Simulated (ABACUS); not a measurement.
# CdTe (P6_3mc) in ABACUS: equation of state, part 2 of 2

ABACUS 3.10.1. The steps go on from the part before.

## Step 8: Equation of state, PBEsol, 37.45 Å³/atom (volume scaled by 1.06)

INPUT

```
INPUT_PARAMETERS
suffix              CdTe
calculation         scf
basis_type          pw
pseudo_dir          ./
symmetry            1
dft_functional      pbesol
ecutwfc             103
pseudo_rcut         7
nspin               1
nbands              44
ks_solver           dav
smearing_method     fd
smearing_sigma      0.00367493
scf_thr             1e-08
scf_nmax            100
mixing_type         broyden
mixing_beta         0.7
cal_force           1
cal_stress          1
kpar                4
```

STRU

```
ATOMIC_SPECIES
Te 127.6000 Te.upf
Cd 112.4140 Cd.upf

LATTICE_CONSTANT
1.8897261246

LATTICE_VECTORS
4.7241386001 0.0000000000 0.0000000000
-2.3620693001 4.0912240387 0.0000000000
0.0000000000 0.0000000000 7.7515373323

ATOMIC_POSITIONS
Direct

Te
0.0
2
0.6666666667 0.3333333333 0.8746354400 1 1 1
0.3333333333 0.6666666667 0.3746354400 1 1 1

Cd
0.0
2
0.6666666667 0.3333333333 0.5003645600 1 1 1
0.3333333333 0.6666666667 0.0003645600 1 1 1
```

KPT

```
K_POINTS
0
Gamma
7 7 4 0 0 0
```

Potentials or basis: PseudoDojo NC SR 0.4.1 PBEsol standard, plane waves.

Command:

```bash
OMP_NUM_THREADS=1 mpirun -np 4 abacus > log
```

running log:

```text
ABACUS v3.10.1

               Atomic-orbital Based Ab-initio Computation at UStc

 ------------------------------------------------------------------------------------

 READING GENERAL INFORMATION
                           global_out_dir = OUT.CdTe/
                           global_in_card = INPUT
                               pseudo_dir = ./
                              orbital_dir =
                                    DSIZE = 4
                                    GSIZE = 1

 READING UNITCELL INFORMATION
                                    ntype = 2
                  lattice constant (Bohr) = 1.88973
              lattice constant (Angstrom) = 1

 READING ATOM TYPE 1
                               atom label = Te
                      L=0, number of zeta = 1
                      L=1, number of zeta = 1
                      L=2, number of zeta = 1
             number of atom for this type = 2

 READING ATOM TYPE 2
                               atom label = Cd
                      L=0, number of zeta = 1
                      L=1, number of zeta = 1
                      L=2, number of zeta = 1
             number of atom for this type = 2

                        TOTAL ATOM NUMBER = 4
DIRECT COORDINATES
[... 337 lines left out ...]
 E_KS(sigma->0) -1119.6507590853     -15233.6300935856
 E_Harris       -1119.6488927670     -15233.6047010220
 E_band         -121.4323498290      -1652.1718792044
 E_one_elec     -762.3969268853      -10372.9423433298
 E_Hartree      392.4360242814       5339.3660306932
 E_xc           -193.5850568434      -2633.8598207235
 E_Ewald        -556.1047936044      -7566.1938781342
 E_entropy(-TS) -0.0000120672        -0.0001641827
 E_descf        0.0000000000         0.0000000000
 E_exx          0.0000000000         0.0000000000
 E_Fermi        0.4749657740         6.4622408809
----------------------------------------------------------

 charge density convergence is achieved
 final etot is -15233.630176 eV
 EFERMI = 6.4622408809 eV

 STATE ENERGY(eV) AND OCCUPATIONS    NSPIN == 1
 1/6 kpoint (Cartesian) = 0.0000 0.0000 0.0000 (17873 pws)
       1       -95.6275      0.0102041
       2       -95.6275      0.0102041
       3       -56.7157      0.0102041
       4       -56.7157      0.0102041
       5       -56.7157      0.0102041
       6       -56.7157      0.0102041
[... 266 lines left out ...]
      43        12.7537    2.76293e-56
      44        13.0940    3.05550e-59

------------------------------------------------------------------------------------------
 TOTAL-FORCE (eV/Angstrom)
------------------------------------------------------------------------------------------
                       Te1         0.0000000000         0.0000000000         0.0116559401
                       Te2         0.0000000000         0.0000000000         0.0116559401
                       Cd1         0.0000000000         0.0000000000        -0.0116559401
                       Cd2         0.0000000000         0.0000000000        -0.0116559401
------------------------------------------------------------------------------------------

----------------------------------------------------------------
 TOTAL-STRESS (KBAR)
----------------------------------------------------------------
       -29.8262947601        -0.0000000004         0.0000000000
        -0.0000000004       -29.8262947599         0.0000000000
         0.0000000000         0.0000000000       -30.3488205977
----------------------------------------------------------------
 TOTAL-PRESSURE: -30.000470 KBAR

 --------------------------------------------
 !FINAL_ETOT_IS -15233.6301756769589701 eV
 --------------------------------------------
```

stdout:

```text
ABACUS v3.10.1

               Atomic-orbital Based Ab-initio Computation at UStc

%%%%%%%%%%%%%%%%%%%%%%%%%%%%%%%%%%%%%%%%%%%%%%%%%%%%%%%%%%%%%%%%%%%%%%%%%%%%%%%%%%%%%%%%%%%%%%%%%%%%%%%%%
 Warning: the number of valence electrons in pseudopotential > 6 for Te: [Kr] 4d10 5s2 5p4
[... 34 lines left out ...]
 TOTAL-STRESS (KBAR)
----------------------------------------------------------------
       -29.8262947601        -0.0000000004         0.0000000000
        -0.0000000004       -29.8262947599         0.0000000000
         0.0000000000         0.0000000000       -30.3488205977
----------------------------------------------------------------
 TOTAL-PRESSURE: -30.000470 KBAR
```

Hardware: 4 MPI ranks of AMD EPYC 9R45 (Zen 5), shared host.

What came out:

```yaml
Free_energy: -15233.6302 eV
Pressure: -3.0 GPa
Largest_force: 0.012 eV/Å
Band_gap_on_the_k_mesh: 0.41 eV, direct
```

Caveat: spin-orbit coupling is left out, which moves the levels of the heavy elements.

## Step 9: Equation of state, PBEsol

Potentials or basis: PseudoDojo NC SR 0.4.1 PBEsol standard, plane waves.

No new run: the results of the series are fitted here.

What came out:

```
Equilibrium volume                        : 34.24 Å³/atom
Bulk modulus at fixed shape and positions : 41 GPa
Pressure derivative of the bulk modulus   : 4.8
```

Energy against volume, from the lowest point:
| volume (Å³/atom) | energy (meV/atom) |
| --- | --- |
| 33.214 | 3.81 |
| 33.921 | 0.00 |
| 34.628 | 0.15 |
| 35.334 | 3.82 |
| 36.041 | 10.60 |
| 36.748 | 20.15 |
| 37.454 | 32.15 |

Caveat: the cell was scaled at fixed shape and fractional positions, which overstates the stiffness of a crystal with free parameters, most of all of layers and chains. The run has no spin-orbit coupling, so splittings on Te are missing.
